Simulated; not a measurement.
Structure: SrMoO4 (I4_1/a) from a database of computed structures, at its r2SCAN minimum. Space group I4_1/a (No. 88), tetragonal; conventional cell a = 5.410 Å, c = 11.986 Å, 14.62 Å³ an atom. Sr is surrounded by 8 O at 2.58–2.61 Å; Mo is surrounded by 4 O at 1.77 Å; O is surrounded by 1 Mo at 1.77 Å and 2 Sr at 2.58–2.61 Å.

```xyz
12
Lattice="3.8257 -5.9931 -0.0197 3.8257 5.9931 -0.0197 -3.8058 0.0000 3.8455" Properties=species:S:1:pos:R:3 pbc="T T T"
Sr    2.8742    4.4948    0.9417
Sr    0.9713   -4.4948    2.8644
Mo    2.8742   -1.4982    0.9417
Mo    0.9713    1.4982    2.8644
O    -0.4588    2.4751    3.2479
O     1.4441   -2.4751    1.3252
O     0.5878    0.5214    1.4343
O     5.1606    0.5214    0.4490
O    -1.3151   -0.5214    3.3570
O     4.3043   -2.4751    0.5581
O     2.4014    2.4751    2.4809
O     3.2577   -0.5214    2.3718
```

3 runs of a PAW code on this cell differ in the functional (and in the settings that go with it). Levels are in eV from each run's valence top; v1 is the last filled band, c1 the first empty one.

Run A, mean stress -2.6 GPa (compression positive):
```
point     v5     v3     v1    c1    c2    c3
    Γ  -0.90  -0.30   0.00  6.26  6.58  6.92
    X  -0.87  -0.47  -0.39  6.54  6.54  7.00
    P  -0.83  -0.43  -0.43  6.54  6.54  6.99
    N  -0.60  -0.49  -0.19  6.62  6.75  6.80
    M  -0.44  -0.38  -0.08  6.42  6.42  6.63
    S  -0.54  -0.41  -0.11  6.65  6.67  6.79
```

Run B, mean stress -1.9 GPa (compression positive):
```
point     v5     v3     v1    c1    c2    c3
    Γ  -0.89  -0.30   0.00  5.25  5.57  5.90
    X  -0.86  -0.46  -0.39  5.52  5.52  5.98
    P  -0.82  -0.43  -0.42  5.53  5.53  5.97
    N  -0.59  -0.48  -0.19  5.60  5.73  5.78
    M  -0.44  -0.38  -0.08  5.41  5.41  5.62
    S  -0.53  -0.41  -0.12  5.63  5.65  5.77
```

Run C, mean stress 0.0 GPa (compression positive):
```
point     v5     v3     v1    c1    c2    c3
    Γ  -0.86  -0.29   0.00  4.16  4.47  4.76
    X  -0.83  -0.44  -0.37  4.42  4.42  4.86
    P  -0.79  -0.42  -0.40  4.42  4.42  4.86
    N  -0.57  -0.46  -0.19  4.49  4.61  4.67
    M  -0.43  -0.37  -0.07  4.32  4.32  4.53
    S  -0.50  -0.39  -0.12  4.52  4.54  4.66
```

**Question.** Match the runs to r2SCAN, HSE06, DDH-PBE0.

**Answer.** A is DDH-PBE0, B is HSE06, C is r2SCAN. In order of the gap: r2SCAN 4.16, HSE06 5.25, DDH-PBE0 6.26 eV. The stress vanishes for r2SCAN, which relaxed the cell.

The values are computed, spin-unpolarised, and not measurements.

The runs are scalar-relativistic, without spin-orbit coupling.

The program warns that its thresholds are loose for a hybrid's stress.

The meshes of the hybrids are coarse, so their gaps aren't converged to the digits shown.

Timing: 7 timed runs behind this (inputs of 12 atoms; 1 unconverged or failed) lasted 20 s to 6.4 min of wall time each (median 2.1 min), on 4 threads of Arm Neoverse V2. Among them: PBE band structure, 20 s; r2SCAN single point, 37 s; PBE relaxation, 99 s; r2SCAN relaxation, 2.1 min; HSE06 single point, 4.4 min. Launch command: `dft run input.yaml --threads 4 --pin off --max-ram 7372MiB --backend cpu --events-out ev --progress --plain --runs-dir out`. This isn't a like-for-like benchmark. The hosts were shared with other jobs. The program was a development build.
